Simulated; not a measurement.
Crystal: Mn3Si.

```
Mn Si
1.0
     0.00000    2.86100    2.86100
     2.86100    0.00000    2.86100
     2.86100    2.86100    0.00000
Mn Si
3 1
Cartesian
  4.2915 4.2915 4.2915
  1.4305 1.4305 1.4305
  2.8610 2.8610 2.8610
  0.0000 0.0000 0.0000
```

| Property | Result |
| --- | --- |
| Program | unnamed code |
| Task | relaxation of cell and atoms |
| Functional | RPBE |
| Dispersion | D4 |
| Potentials or basis | built-in PAW |
| Cutoff | 420 eV (not typed: the program's choice for these potentials) |
| k mesh | 8 × 8 × 8 |
| Occupations | fermi-dirac, width 0.05 eV |
| Spin | collinear spin, ferromagnetic start |
| Starting moments | [4.0, 4.0, 4.0, 0.0] μB |

At the start: volume 11.71 Å³/atom.

Task: How do energy, volume and symmetry change on relaxing?

Result: It ends after 5 steps and the volume is 10.89 Å³/atom (-7.0 %); space group Fm-3m (No. 225, to 0.05 Å); moment 1.02 μB per cell.

The path:
| step | energy change (eV) | largest force (eV/Å) | volume (Å³) |
| --- | --- | --- | --- |
| 1 | 0.0000 | 0.0000 | 46.84 |
| 2 | -0.1317 | 0.0000 | 44.67 |
| 3 | -0.1503 | 0.0000 | 43.44 |
| 4 | -0.1505 | 0.0000 | 43.57 |
| 5 | -0.1488 | 0.0000 | 43.57 |

Final structure:
```
CELL_PARAMETERS angstrom
0.00000 2.79287 2.79287
2.79287 0.00000 2.79287
2.79287 2.79287 0.00000
ATOMIC_POSITIONS crystal
Mn 0.75000 0.75000 0.75000
Mn 0.25000 0.25000 0.25000
Mn 0.50000 0.50000 0.50000
Si 0.00000 0.00000 0.00000
```

Caveat: the plane-wave basis is chosen anew once the cell has moved, so the energies of steps on either side of that aren't comparable; the PAW data sets come from PBE, with cores solved anew for the run's functional, which leaves a small shift of forces and pressure; the starting moments weren't kept.

Cost: the RPBE+D4 cell relaxation behind this (4 atoms in its input) needed 12 s (wall time) on 2 threads of Intel Xeon Platinum 8488C (Sapphire Rapids), with a peak memory of 0.46 GiB. Launch command: `dft run input.yaml --threads 2 --pin off --max-ram 5632MiB --backend cpu --events-out ev --progress --plain --runs-dir out`. The host was shared with other jobs. The program was a development build.
